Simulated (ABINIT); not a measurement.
Crystal: SiO2.

```
Si O
1.0
     4.23317    0.00000    0.00000
     0.00000    4.23317    0.00000
     0.00000    0.00000    2.69349
Si O
2 4
Direct
  0.00000 0.00000 0.00000
  0.50000 0.50000 0.50000
  0.80684 0.19316 0.50000
  0.30684 0.30684 0.00000
  0.19316 0.80684 0.50000
  0.69316 0.69316 0.00000
```

The cell comes from a database or a generator and needn't be the stable form of this composition.

Base run:

| Property | Result |
| --- | --- |
| Program | ABINIT 10.8.3 (patched build) |
| Functional | PBE |
| Potentials or basis | unnamed-code PAW PBE default generated set, frozen core |
| Cutoff | 381 eV |
| k mesh | 4 × 4 × 8 |
| Occupations | fermi-dirac, width 0.05 eV |
| Spin | no spin polarisation |

Its results: band gap on the k mesh 5.02 eV, direct; largest force 0.020 eV/Å.

**Question.** The run is repeated on the same cell with these changes: potentials or basis from unnamed-code PAW PBE default generated set, frozen core to PseudoDojo NC SR PBE v0.4.1 standard; cutoff from 381 eV to 952 eV. What comes out?

**Answer.** Band gap on the k mesh 5.08 eV, direct; largest force 0.029 eV/Å.

Caveats: the atomic spheres overlap (some runs).

Timing: of two timed runs behind this (PBE single point; inputs of 6 atoms), the shorter took 55 s of wall time and the longer 71 s, on one thread of Intel Xeon Platinum 8259CL (Skylake/Cascade Lake) or Intel Xeon Platinum 8488C (Sapphire Rapids). Launch command: `abinit run.abi > log 2>&1`. The hosts were shared with other jobs.
